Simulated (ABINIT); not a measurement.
# BiS in ABINIT: single point with PBEsol

Aim: the single point of BiS with PBEsol.

All numbers are computed with ABINIT 10.8.3 (patched build); they aren't measurements. Logs are shortened: lines on timing, memory, paths and dates and some standing lists are left out, and cuts for length are marked. The log counts tension as positive stress, the text compression.

## 1. The undisturbed slab

The cell holds a slab with vacuum, 4 atoms: a = 3.996 Å, b = 3.996 Å, c = 11.050 Å, α = 96.14°, β = 96.14°, γ = 89.14°.

## 2. Single point, PBEsol (atoms moved at random, drawn with an rms of 0.05 Å)

run.abi reads:

```
# Pseudopotentials
pp_dirpath "./"
pseudos "Bi.GGA_PBE-JTH.xml, S.GGA_PBE-JTH.xml"

# Structure
acell 3*1.0
rprim
     5.3802543672    -5.2997671521     0.0000000000
     5.3802543672     5.2997671521     0.0000000000
    -3.1337082660     0.0000000000    20.6456925485
ntypat 2
znucl 83 16
natom 4
typat 1 1 2 2
xred
     0.8123790000     0.8161000000     0.6593690000
     0.1873150000     0.1952320000     0.3451070000
     0.2740330000     0.2672150000     0.6188990000
     0.7359920000     0.7370280000     0.3825880000
chkprim 0
chksymtnons 0
tolsym 1.0e-6

# Plane-wave basis
ecut 598.650497 eV
pawecutdg 44.0
pawxcdev 0

# k points
kptopt 1
ngkpt 7 7 3
nshiftk 1
shiftk 0.0 0.0 0.0

# Exchange and correlation
ixc -116133

# Bands and occupations
nband 26
occopt 3
tsmear 0.05 eV

# SCF cycle
nstep 100
tolvrs 1.0e-9

# Output
iomode 3
prtwf 0
prteig 0
prtebands 0
prtden 1
prtvha 1
prtvclmb 1
prtpot 1
```

Potentials or basis: JTH PAW PBE v2.0.

Started as:

```bash
> abinit run.abi > log 2>&1
```

run.abo:

```text
.Version 10.8.3 of ABINIT
 Symmetries : space group P1 (#  1); Bravais aP (primitive triclinic)
================================================================================
 Values of the parameters that define the memory need of the present run
     intxc =       0    ionmov =       0      iscf =      17    lmnmax =      18
     lnmax =       6     mgfft =      90  mpssoang =       3    mqgrid =    6165
     natom =       4  nloc_mem =       2    nspden =       1   nspinor =       1
    nsppol =       1      nsym =       1    n1xccc =       1    ntypat =       2
    occopt =       3   xclevel =       2
       mpw =        5844          nfft =       92160          nkpt =          74
 PAW method is used; the additional fine FFT grid is defined by:
   mgfftf=       128    nfftf =    294912
================================================================================
================================================================================

--------------------------------------------------------------------------------
------------- Echo of variables that govern the present computation ------------
--------------------------------------------------------------------------------
 -outvars: echo values of preprocessed input variables --------
            acell      1.0000000000E+00  1.0000000000E+00  1.0000000000E+00 Bohr
              amu      2.08980370E+02  3.20660000E+01
          chkprim           0
      chksymtnons           0
             ecut      2.20000000E+01 Hartree
                       outvar_i_n : Printing only first  50 k-points.
              ixc     -116133
                       outvar_i_n : Printing only first  50 k-points.
         kptrlatt        7    0    0      0    7    0      0    0    3
          kptrlen      5.28649106E+01
            natom           4
            nband          26
            ngfft          32      32      90
          ngfftdg          48      48     128
             nkpt          74
            nstep         100
             nsym           1
           ntypat           2
                       prtocc : prtvol=0, do not print more k-points.
           occopt           3
        pawecutdg      4.40000000E+01 Hartree
         pawxcdev           0
        prtebands           0
           prteig           0
           prtpot           1
         prtvclmb           1
           prtvha           1
            prtwf           0
            rprim      5.3802543672E+00 -5.2997671521E+00  0.0000000000E+00
                       5.3802543672E+00  5.2997671521E+00  0.0000000000E+00
                      -3.1337082660E+00  0.0000000000E+00  2.0645692549E+01
          spgroup           1
           tolsym      1.00000000E-06
           tolvrs      1.00000000E-09
           tsmear      1.83746611E-03 Hartree
            typat      1  1  2  2
           useylm           1
                       outvars : Printing only first  50 k-points.
           xangst      3.5430325454E+00  1.0435604029E-02  7.2037579750E+00
                       5.1686617202E-01  2.2203353157E-02  3.7703733470E+00
[... 179 lines left out ...]
 length scales=  1.000000000000  1.000000000000  1.000000000000 bohr
              =  0.529177210544  0.529177210544  0.529177210544 angstroms
 Fermi (or HOMO) energy (hartree) =   0.10089   Average Vxc (hartree)=  -0.24572
 Eigenvalues (hartree) for nkpt=  74  k points:
 kpt#   1, nband= 26, wtk=  0.00680, kpt=  0.0000  0.0000  0.0000 (reduced coord)
  -0.76875   -0.76760   -0.76745   -0.76626   -0.76385   -0.76366   -0.76316   -0.76228
  -0.76218   -0.76160   -0.45842   -0.42334   -0.26084   -0.22664   -0.09292   -0.06920
  -0.06601   -0.04258   -0.03958    0.02185    0.06544    0.15006    0.18327    0.21540
   0.22166    0.23328
      occupation numbers for kpt#   1
   2.00000    2.00000    2.00000    2.00000    2.00000    2.00000    2.00000    2.00000
   2.00000    2.00000    2.00000    2.00000    2.00000    2.00000    2.00000    2.00000
   2.00000    2.00000    2.00000    2.00000    2.00000    0.00000    0.00000    0.00000
   0.00000    0.00000
 prteigrs : prtvol=0 or 1, do not print more k-points.

--- !EnergyTerms
iteration_state     : {dtset: 1, }
comment             : Components of total free energy in Hartree
kinetic             :  1.81750721407256E+01
hartree             :  1.09434025859965E+02
xc                  : -1.22429854260473E+01
Ewald energy        : -4.69072422185130E+01
psp_core            :  2.22588422224231E+00
local_psp           : -2.79461169121426E+02
PAW spherical_terms :  4.37831133185460E+01
internal            : -1.64993301224507E+02
'-kT*entropy'       : -6.75542882440752E-04
total_energy        : -1.64993976767390E+02
total_energy_eV     : -4.48971483007786E+03
...

--- !EnergyTermsDC
iteration_state     : {dtset: 1, }
comment             : '"Double-counting" decomposition of free energy'
band_energy         : -1.84924512754524E+01
Ewald energy        : -4.69072422185130E+01
psp_core            :  2.22588422224231E+00
xc_dc               : -1.08575544594885E+02
PAW spherical_terms :  6.75604273681655E+00
internal            : -1.64993311129791E+02
'-kT*entropy'       : -6.75542882440752E-04
total_energy_dc     : -1.64993986672674E+02
total_energy_dc_eV  : -4.48971509961437E+03
...

--- !EnergyTermsWithPAWCore
iteration_state     : {dtset: 1, }
comment             : 'Components of total free energy, including PAW core contributions'
Total energy        : -4.38477229184124E+04
Total energy DC     : -4.38477229283177E+04
Total energy (eV)   : -1.19315732433967E+06
Total energy DC (eV): -1.19315732460921E+06
...

 Cartesian components of stress tensor (hartree/bohr^3)
  sigma(1 1)=  6.44639773E-05  sigma(3 2)= -1.50331488E-06
  sigma(2 2)=  4.86877044E-05  sigma(3 1)=  5.60801360E-07
  sigma(3 3)=  3.15059540E-05  sigma(2 1)= -9.90701564E-07

-Cartesian components of stress tensor (GPa)         [Pressure= -1.4187E+00 GPa]
- sigma(1 1)=  1.89659569E+00  sigma(3 2)= -4.42290509E-02
- sigma(2 2)=  1.43244172E+00  sigma(3 1)=  1.64993457E-02
- sigma(3 3)=  9.26937170E-01  sigma(2 1)= -2.91474463E-02

== END DATASET(S) ==============================================================
================================================================================

 -outvars: echo values of variables after computation  --------
            acell      1.0000000000E+00  1.0000000000E+00  1.0000000000E+00 Bohr
           etotal     -1.6499398667E+02
            fcart      1.0969664688E-03 -1.7905175500E-04 -2.9260882655E-03
                      -6.4497113824E-04 -5.5421958329E-04  2.6016598150E-03
                      -1.6113746702E-03  3.9161411887E-04 -3.6723223586E-03
                       1.1593793396E-03  3.4165721943E-04  3.9967508092E-03
            rprim      5.3802543672E+00 -5.2997671521E+00  0.0000000000E+00
                       5.3802543672E+00  5.2997671521E+00  0.0000000000E+00
                      -3.1337082660E+00  0.0000000000E+00  2.0645692549E+01
           strten      6.4463977295E-05  4.8687704376E-05  3.1505954042E-05
                      -1.5033148847E-06  5.6080136048E-07 -9.9070156415E-07
           xangst      3.5430325454E+00  1.0435604029E-02  7.2037579750E+00
                       5.1686617202E-01  2.2203353157E-02  3.7703733470E+00
                       5.1467934442E-01 -1.9121190075E-02  6.7616139172E+00
                       3.5594063170E+00  2.9054785740E-03  4.1798618924E+00
             xred      8.1237900000E-01  8.1610000000E-01  6.5936900000E-01
                       1.8731500000E-01  1.9523200000E-01  3.4510700000E-01
                       2.7403300000E-01  2.6721500000E-01  6.1889900000E-01
                       7.3599200000E-01  7.3702800000E-01  3.8258800000E-01
 Calculation completed.
```

Run time: 6.5 min. Hardware: 1 thread of AMD EPYC 9R45 (Zen 5), shared host; peak memory 0.48 GiB.

Results:

```
Free energy                                           : -4489.7151 eV
Largest force                                         : 0.215 eV/Å
Band gap on the k mesh                                : none (metal or under the smearing width)
Valence electrons inside the program's atomic spheres : Bi 12.08; S 3.48, 3.50
```

Forces on the atoms (eV/Å):
```
Bi   0.056 -0.009 -0.150
Bi  -0.033 -0.028  0.134
S   -0.083  0.020 -0.189
S    0.060  0.018  0.206
```

Levels at points of the mesh, in eV from the Fermi level:
```
           k point  band 17  band 18  band 19  band 20  band 21  band 22  band 23  band 24  band 25  band 26
(0.00, 0.00, 0.00)    -4.54    -3.90    -3.82    -2.15    -0.96     1.34     2.24     3.12     3.29     3.60
```

Caveat: the PAW data sets were made with another functional, which shifts forces and pressure a little; spin-orbit coupling is left out, which moves the levels of the heavy elements.
